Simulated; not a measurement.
Sc2Si2O7: do the settings matter for the field gradients?

Cell: an entry of the Crystallography Open Database (COD) whose atoms were relaxed with PBE, the cell held.

Space group C2/m (No. 12); a = 6.5600, b = 8.5800, c = 4.7400 Å, β = 103.13°.

```
site  Wyckoff  site symmetry       x       y       z
  Sc       4h              2  0.5000  0.8105  0.5000
  Si       4i              m  0.2233  0.0000  0.9062
  O5       2a            2/m  0.0000  0.0000  0.0000
  O6       4i              m  0.3947  0.0000  0.2196
  O8       8j              1  0.2345  0.1575  0.7111
```

One atom of each set is listed; the run and its k-mesh use a cell of 11 atoms with edges of 5.40, 5.40, 4.74 Å.

Reference run. Level of theory: DFT, PBE, plane waves and PAW (field gradients read without the response of the frozen cores, which leaves them typically 4 to 6 % off), scalar-relativistic, 420 eV cutoff, Γ-centred 5×5×5 k-points, Fermi–Dirac smearing 0.02 eV.

(1) The input is changed as follows: `magnetization`: not typed → {spin_polarized: true}; `hamiltonian.hubbard`: not typed → {sites: [{species: Sc, l: d, u_eff: 1.0}], double_counting: fll}; `hamiltonian.xc`: pbe → r2scan. What happens to V_zz (10²¹ V/m²) and η?

Answers

(1) 

```
site  V_zz reference  η reference  V_zz changed  η changed
  Sc            3.90         0.38          3.93       0.37
  Si            1.83         0.35          1.85       0.34
  O5           10.08         0.13          9.96       0.14
  O6            6.09         0.83          6.14       0.86
  O8            5.25         0.41          5.22       0.44
```

The largest change of V_zz is on O5, from 10.08 to 9.96. In per cent, |V_zz| changes by +1 on Sc, +1 on Si, -1 to +1 on O (all sites that start above 0.5). The cutoff that the program takes moves with it, from 420 to 500 eV. At these positions, which the reference run relaxed to, the changed run has forces up to 0.5 eV/Å, so its atoms aren't at their own equilibrium. Its pressure is -5 GPa, against 0 GPa in the reference run. New warnings: no starting moments.

On the reference run: The database positions were far from equilibrium, so the relaxed structure may not be the compound's real one.

Time and hardware: of two timed runs behind this (inputs of 11 atoms), the shorter took 18 s of wall time and the longer 26 s, on one thread of AMD EPYC 9R45 (Zen 5). Launch command: `dft run input.yaml --threads 1 --pin off --max-ram 3072MiB --backend cpu --events-out ev --progress --plain --runs-dir out`. The hosts were shared, and the program was a development build.
